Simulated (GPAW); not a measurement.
**YSi2 in GPAW: convergence with convergence criteria**

Input of the first run (convergence criteria density=0.001 energy=0.01 eigenstates=0.0001); the others differ in this setting and in those tied to it:

The input run.py:

```python
from ase import Atoms
from ase.dft.bandgap import bandgap
from ase.io import write
from ase.units import GPa
from gpaw import GPAW, PW

atoms = Atoms(['Y', 'Si', 'Si'],
              cell=[[3.85, 0.0, 0.0],
                    [-1.925, 3.3341978046, 0.0],
                    [0.0, 0.0, 4.14]],
              scaled_positions=[[0.0, 0.0, 0.0],
                                [0.6666666667, 0.3333333333, 0.5],
                                [0.3333333333, 0.6666666667, 0.5]],
              pbc=True)

calc = GPAW(mode=PW(600),
            xc='PBE',
            kpts={'size': (6, 6, 5), 'gamma': True},
            occupations={'name': 'fermi-dirac', 'width': 0.05},
            nbands=21,
            convergence={'density': 0.001, 'energy': 0.01, 'eigenstates': 0.0001},
            maxiter=100,
            txt='gpaw.txt')
atoms.calc = calc
energy = atoms.get_potential_energy()
forces = atoms.get_forces()
stress = atoms.get_stress()
calc.write('gs.gpw')
write('result.traj', atoms)
print(f'Energy: {energy:.6f} eV')
print('Forces (eV/A):')
print(forces.round(4))
print('Stress (GPa):', (stress / GPa).round(3))
print('Fermi level:', round(calc.get_fermi_level(), 4), 'eV')
print(f'Gap: {bandgap(calc)[0]:.4f} eV, direct: {bandgap(calc, direct=True)[0]:.4f} eV')
```

Potentials or basis: GPAW PAW data sets (gpaw-data 1.2.1), pw.

Run with:

```sh
$ OMP_NUM_THREADS=1 python run.py
```

Hardware: 1 thread of Arm Neoverse V1, on a shared host.

| convergence criteria | energy less the tightest run, at zero smearing (meV/atom) | SCF cycles | CPU time (s) | peak memory (GiB) |
| --- | --- | --- | --- | --- |
| density=0.001 energy=0.01 eigenstates=0.0001 | 0.00 | 6 | 11 | 0.16 |
| default | 0.00 | 8 | 14 | 0.16 |
| density=1e-05 energy=1e-05 | 0.00 | 9 | 15 | 0.16 |
| density=1e-05 forces=0.0001 | 0.00 | 10 | 15 | 0.16 |
| density=1e-06 energy=1e-06 eigenstates=1e-10 | 0.00 | 11 | 18 | 0.16 |

Against the tightest run, the energy stays within 1 meV/atom from density=0.001 energy=0.01 eigenstates=0.0001 on. The tightest run that finished is the yardstick and may itself not be fully converged.
